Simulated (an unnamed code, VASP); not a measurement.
**GaP: VASP beside the unnamed code**

```xyz
4
Lattice="1.9143 1.1052 6.3576 -1.9143 1.1052 6.3576 0.0000 -2.2105 6.3576" Properties=species:S:1:pos:R:3 pbc="T T T"
Ga    0.0000    0.0000    8.3128
Ga    0.0000    0.0000   10.7600
P     0.0000    0.0000    1.1012
P     0.0000    0.0000   17.9716
```

Measurements of this composition are mostly on another form, of space group No. 216.

Alike in both runs: functional r2SCAN; dispersion rVV10; k mesh 9 × 9 × 9; occupations gaussian, width 0.02 eV; no spin polarisation.

The unnamed code relaxed the structure, and its values are those at the end. VASP's run is a single point on that final structure, the one shown.

```csv
,VASP,unnamed code
version,VASP 6.6.1,unnamed code
potentials or method,"VASP PAW PBE potentials, release 64 (Ga_d, P)","scalar-relativistic, plane waves, PAW"
plane-wave cutoff (eV),520,500
valence electrons in the cell,36,36
```

The unnamed code gave:

| Item | Value |
| --- | --- |
| gap on the k mesh at the Fermi level (eV) | 1.05 |
| least direct gap on the mesh (eV) | 1.58 |
| pressure (GPa) | 0.0 |
| rms of the force components (eV/Å) | 0.000 |

Problem. Estimate VASP's values.

Solution. gap on the k mesh at the Fermi level (eV): 1.06; least direct gap on the mesh (eV): 1.58; pressure (GPa): -0.1; rms of the force components (eV/Å): 0.026.

Caveats: the PAW data sets were made with another functional, which shifts forces and pressure a little (VASP); an odd mesh through Γ misses points on the zone boundary, where band edges often lie. r2SCAN opens gaps a little over a GGA but as a rule still falls short of measured ones.

Time and hardware:

- unnamed code: 206 s of wall time on 2 threads of an AMD EPYC (Zen 3), started by `dft run input.yaml --threads 2 --pin off --max-ram 5120MiB --backend cpu --events-out ev --progress --plain --runs-dir out`.

Each run was timed once on a shared host, so it is rough. The unnamed code's time covers its whole relaxation, of 5 steps. The unnamed code was a development build. These times show the scale of the cost.
